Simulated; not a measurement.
**MgRh: properties at the relaxed cell**

An exercise on one series of results from a longer session: the logs are not shown, and one member is left open.

Program: an electronic-structure code. Level of theory: DFT PBE, scalar-relativistic, plane waves, PAW. These are calculated values, not measurements.

1 further run of the same task is left out (set aside as unsound or not needed).

### The starting structure

It takes space group Pm-3m (No. 221, cubic). The conventional cell has a = 3.122 Å, b = 3.122 Å, c = 3.122 Å, α = 90.00°, β = 90.00°, γ = 90.00°. Mg (site symmetry m-3m) has 8 Rh at 2.70 Å as nearest neighbours. Around Rh (site symmetry m-3m) lie 8 Mg at 2.70 Å.

Structure file:

```xyz
2
Lattice="3.1223 0.0000 0.0000 0.0000 3.1223 0.0000 0.0000 0.0000 3.1223" Properties=species:S:1:pos:R:3 pbc="T T T"
Mg    0.0000    0.0000    0.0000
Rh    1.5611    1.5611    1.5611
```

It is the result of an earlier relaxation at this level (volume 15.22 Å³/atom; gap on the mesh: none (metal)).

Set-up of the first run:

File input.yaml:

```yaml
crystal:
  lattice:
    - [3.1222790988, 0.0, 0.0]
    - [0.0, 3.1222790988, 0.0]
    - [0.0, 0.0, 3.1222790988]
  atoms:
    - { symbol: Mg, position: [0.0, 0.0, 0.0] }
    - { symbol: Rh, position: [0.5, 0.5, 0.5] }
basis:
  ecutwfc: 420
kpoints:
  mp_grid: { grid: [14, 14, 14] }
  band_path:
    path:
      - [[0.0, 0.0, 0.0], [0.0, 0.5, 0.0], [0.5, 0.5, 0.0], [0.0, 0.0, 0.0], [0.5, 0.5, 0.5], [0.0, 0.5, 0.0]]
      - [[0.5, 0.5, 0.5], [0.5, 0.5, 0.0]]
    npoints: 14
hamiltonian:
  xc: pbe
scf:
  occupations: { method: gaussian, width: 0.1 }
  n_extra_bands: 6
output:
  forces: true
  stress: true
  eigenvalues: true
  populations: true
  dos: { projected: true, de: 0.02, nscf_kmesh: { grid: [21, 21, 21] } }
  bader: true
  write_density: true
  write_potential: true
  elf: true
  volumetric_format: npy
```

Command:

```
$ dft run input.yaml --threads 1 --pin off --max-ram 2560MiB --backend cpu --events-out ev --progress --plain --runs-dir out
```

Among the steps run: Static run: bands, density of states and charges; The cell under PBEsol; Relaxing with LDA; Relaxing with PBE+D3(BJ).

One of the session's tables, all rows but one given; the rest of the session is left out.

It belongs to the step «One structure, several functionals». 

| functional | a (Å) | b (Å) | c (Å) | volume (Å³/atom) |
| --- | --- | --- | --- | --- |
| PBE | 3.122 | 3.122 | 3.122 | 15.22 |
| PBEsol | ? | ? | ? | ? |
| LDA | 3.047 | 3.047 | 3.047 | 14.15 |
| PBE+D3(BJ) | 3.074 | 3.074 | 3.074 | 14.52 |

**Question.** Estimate the row for PBEsol.

As computed: a (Å): 3.083; b (Å): 3.083; c (Å): 3.083; volume (Å³/atom): 14.65. In the column «a (Å)» it lies between PBE+D3(BJ) (3.074) and PBE (3.122).

Wall-clock times with 2 atoms in the input, where recorded: PBE cell relaxation, 7.7 s; LDA cell relaxation, 9.1 s; PBE+D3(BJ) cell relaxation, 9.3 s; PBEsol cell relaxation, 10 s; PBE single point, 11 s; PBE single point with spin-orbit coupling, 19 s. They ran on one thread (processor not recorded). The times give a sense of scale, and aren't a controlled comparison. The program was a development build.
